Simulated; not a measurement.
**F interstitial in InP**

These are results of DFT PBE, scalar-relativistic, plane waves, PAW, not measurements. Settings: 420 eV cutoff, 2×2×2 k-mesh, shifted by half a step, Gaussian smearing of 0.02 eV, collinear spin in charge 0 alone.

Host crystal, relaxed:

```yaml
crystal:
  lattice:
    - [0.00000, 2.97989, 2.97989]
    - [2.97989, 0.00000, 2.97989]
    - [2.97989, 2.97989, 0.00000]
  atoms:
    - { symbol: In, position: [0.00000, 0.00000, 0.00000] }
    - { symbol: P, position: [0.25000, 0.25000, 0.25000] }
```

Supercell of 32 atoms, rows in host cell vectors: 3 -1 -1; -1 3 -1; -1 -1 3. Atoms relax at the host's cell, keeping the symmetry that the supercell leaves at the site. The cell is small, so energies carry finite-size errors of tenths of an eV. The host's Kohn–Sham gap is 0.44 eV.

Defect: F interstitial, charge -1.

Command:

```bash
dft run input.yaml --threads 4 --pin off --max-ram 10240MiB --backend cpu --events-out ev --progress --plain --runs-dir out
```

The input:

```yaml
crystal:
  lattice:
    - [-5.9597880289, 5.9597880289, 5.9597880289]
    - [5.9597880289, -5.9597880289, 5.9597880289]
    - [5.9597880289, 5.9597880289, -5.9597880289]
  atoms:
    - { symbol: In, position: [0.5003468396, 0.5003468396, 0.003203428] }
    - { symbol: In, position: [0.512798593, 0.75, 0.75] }
    - { symbol: In, position: [0.5003468396, 0.003203428, 0.5003468396] }
    - { symbol: In, position: [0.75, 0.2528565884, -0.0003468396] }
    - { symbol: In, position: [0.496796572, 0.2471434116, 0.2471434116] }
    - { symbol: In, position: [0.75, 0.512798593, 0.75] }
    - { symbol: In, position: [0.75, 0.75, 0.512798593] }
    - { symbol: In, position: [-0.012798593, -0.012798593, -0.012798593] }
    - { symbol: In, position: [0.75, -0.0003468396, 0.2528565884] }
    - { symbol: In, position: [-0.0003468396, 0.2528565884, 0.75] }
    - { symbol: In, position: [0.003203428, 0.5003468396, 0.5003468396] }
    - { symbol: In, position: [0.2528565884, 0.75, -0.0003468396] }
    - { symbol: In, position: [-0.0003468396, 0.75, 0.2528565884] }
    - { symbol: In, position: [0.2528565884, -0.0003468396, 0.75] }
    - { symbol: In, position: [0.2471434116, 0.2471434116, 0.496796572] }
    - { symbol: In, position: [0.2471434116, 0.496796572, 0.2471434116] }
    - { symbol: P, position: [0.25, 0.5, 0.0] }
    - { symbol: P, position: [0.2542765608, 0.75, 0.75] }
    - { symbol: P, position: [0.25, 0.0, 0.5] }
    - { symbol: P, position: [0.5, 0.25, 0.0] }
    - { symbol: P, position: [0.2457234392, 0.2457234392, 0.2457234392] }
    - { symbol: P, position: [0.4931410001, 0.4931410001, 0.75] }
    - { symbol: P, position: [0.4931410001, 0.75, 0.4931410001] }
    - { symbol: P, position: [0.75, 0.0068589999, 0.0068589999] }
    - { symbol: P, position: [0.5, 0.0, 0.25] }
    - { symbol: P, position: [0.75, 0.2542765608, 0.75] }
    - { symbol: P, position: [0.75, 0.4931410001, 0.4931410001] }
    - { symbol: P, position: [0.0068589999, 0.75, 0.0068589999] }
    - { symbol: P, position: [0.75, 0.75, 0.2542765608] }
    - { symbol: P, position: [0.0068589999, 0.0068589999, 0.75] }
    - { symbol: P, position: [0.0, 0.25, 0.5] }
    - { symbol: P, position: [0.0, 0.5, 0.25] }
    - { symbol: F, position: [0.75, 0.75, 0.75] }
  host:
    lattice:
      - [0.0, 2.9798940145, 2.9798940145]
      - [2.9798940145, 0.0, 2.9798940145]
      - [2.9798940145, 2.9798940145, 0.0]
    atoms:
      - { symbol: In, position: [0.0, 0.0, 0.0] }
      - { symbol: P, position: [0.25, 0.25, 0.25] }
total_charge: -1
basis:
  ecutwfc: 420
  xc_grid: 2
kpoints:
  mp_grid: { grid: [2, 2, 2], shift: [0.5, 0.5, 0.5] }
hamiltonian:
  xc: pbe
scf:
  occupations: { method: gaussian, width: 0.02 }
output:
  forces: true
  stress: false
  eigenvalues: true
  charged_corrections:
    defect_position: [0.75, 0.75, 0.75]
    epsilon: [[15.0794, 0.0, 0.0], [0.0, 15.0794, 0.0], [0.0, 0.0, 15.0794]]
  write_density: true
  write_potential: true
  elf: true
  volumetric_format: npy
relax:
  adjacent_minimum: "off"
  f_tol: 0.025
  max_steps: 45
```

From the output:

```
Warning: RAYON_NUM_THREADS=4 ignored (pool sized by the plan → 4); use --threads N
Crystal: 33 atoms, lattice volume = 846.745 Å³
Basis set: ecut = 420 eV, 16487 PW (Γ), exchange–correlation on 144×144×144 points (8 copies of the dense FFT grid, shifted against one another)
Bands: 181, of which v1, the nominal top of the filled ones, is band 148 counted from 1 (147 counted from 0)
Symmetry: 24 space group operations
Space group: I-43m (ITA 217), of the structure as read, at distance tolerance 9.5e-5 Å
k-points: 2 of 8 (time reversal used)
relax step   1: F+E_penalty+E_count = -102465.21137090 eV  Δ(F+E_penalty+E_count) = +0.000e0 eV  max|allowed force component| = 3.575e-2 eV/Å  Δτ_max = 0.0000 Å
relax step   2: F+E_penalty+E_count = -102465.21294382 eV  Δ(F+E_penalty+E_count) = -1.573e-3 eV  max|allowed force component| = 2.104e-2 eV/Å  Δτ_max = 0.0110 Å
SCF converged after 6 iterations
Free energy (F): -102465.212944 eV
E sigma→0 (E₀):  -102465.212944 eV
Fermi energy:    7.087972 eV
```

The relaxation gained 0.00 eV in 2 steps. It took 31 s on 4 threads of Arm Neoverse V2, with other jobs on the host, peak memory 1.8 GiB.